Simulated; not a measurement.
The system is GdCu2.

```
Gd Cu
1.0
    -2.15172    3.44116    3.63666
     2.15172   -3.44116    3.63666
     2.15172    3.44116   -3.63666
Gd Cu
2 4
Direct
  0.29336 0.04336 0.25000
  0.70664 0.95664 0.75000
  0.28102 0.33501 0.94601
  0.71898 0.66499 0.05399
  0.11100 0.66499 0.44601
  0.88900 0.33501 0.55399
```

The cell is a database's computed one.

Base run:

| Item | Value |
| --- | --- |
| Program | unnamed code |
| Functional | LDA |
| Potentials or basis | built-in PAW |
| Cutoff | 420 eV (not typed: the program's choice for these potentials) |
| k mesh | 7 × 7 × 7 |
| Occupations | fermi-dirac, width 0.05 eV |
| Spin | collinear spin, ferromagnetic start |
| Starting moments | [7.0, 7.0, 0.6, 0.6, 0.6, 0.6] μB |

Its results: band gap on the k mesh none (metal or under the smearing width); pressure -6.2 GPa; net moment 14.25 μB per cell; site moments Gd +6.94; Cu +0.00 μB; largest force 0.116 eV/Å.

Question: The run is repeated on the same cell with these changes: functional from LDA to r2SCAN; cutoff from 420 eV (not typed: the program's choice for these potentials) to 500 eV (not typed: the program's choice for these potentials). What comes out?

Answer: Band gap on the k mesh none (metal or under the smearing width); pressure -0.1 GPa; net moment 14.91 μB per cell; site moments Gd +7.13; Cu -0.01 μB; largest force 0.020 eV/Å.

Caveats: spin-orbit coupling is left out, which moves the levels of the heavy elements; without U or exact exchange the f levels are misplaced, which can close gaps and shift moments and volumes; the PAW data sets come from PBE, with cores solved anew for the run's functional, which leaves a small shift of forces and pressure; the density of states is complete only up to the lowest level of the last band computed; the magnetic or orbital state may not be the lowest (some runs).

Of two timed runs behind this (inputs of 6 atoms), the shorter took 47 s of wall time and the longer 93 s, on 2 threads of AMD EPYC 9R45 (Zen 5). Launch command: `dft run input.yaml --threads 2 --pin off --max-ram 5632MiB --backend cpu --events-out ev --progress --plain --runs-dir out`. The hosts were shared, and the program was a development build.
